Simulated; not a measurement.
Calculated with an electronic-structure code: RbAlF4, relaxation

input.yaml:

```yaml
crystal:
  lattice:
    - [3.68243, 0.0, 0.0]
    - [0.0, 3.68243, 0.0]
    - [0.0, 0.0, 6.347174]
  atoms:
    - { symbol: Rb, position: [0.5, 0.5, 0.5] }
    - { symbol: Al, position: [0.0, 0.0, 0.0] }
    - { symbol: F, position: [0.5, 0.0, 0.0] }
    - { symbol: F, position: [0.0, 0.5, 0.0] }
    - { symbol: F, position: [0.0, 0.0, 0.277] }
    - { symbol: F, position: [0.0, 0.0, 0.723] }
  symmetry: { tolerance: 0.0003 }
kpoints:
  mp_grid: { grid: [5, 5, 3], shift: [0, 0, 0] }
magnetization:
  spin_polarized: false
scf:
  occupations: { method: fermi_dirac }
  max_iter: 60
hamiltonian:
  pseudopotentials: { kind: paw }
  xc: r2scan
  hubbard: { sites: [{ species: Rb, l: f, u_eff: 30.0 }] }
basis:
  ecutwfc: 500
output:
  forces: true
  stress: true
  eigenvalues: true
relax:
  max_steps: 40
  cell: {}
```

Run with:

```bash
dft run input.yaml --threads 1 --pin off --max-ram 2560MiB --backend cpu --events-out ev --progress --plain --runs-dir out
```

Origin of the cell: a database entry, scaled a little.

Output:

```
Error: inconsistent input (hamiltonian.hubbard.sites[].l, hamiltonian.hubbard.sites[].shell): the file of Rb doesn't list 4f, and it can't be added: PBE doesn't bind the shell 4f of the free atom, whose level lies at +0.84 eV. Type an atom or ion with it (hamiltonian.pseudopotentials.projection_atoms), take another file or name another shell
```

Problem. What went wrong?

Solution. It holds a U on a shell that isn't there: `hamiltonian.hubbard` typed as { sites: [{ species: Rb, l: f, u_eff: 30.0 }] }. The input was rejected before any iteration.

Timing: the run behind this (6 atoms in its input) lasted 0.28 s of wall time on one thread (processor not recorded). The program was a development build.
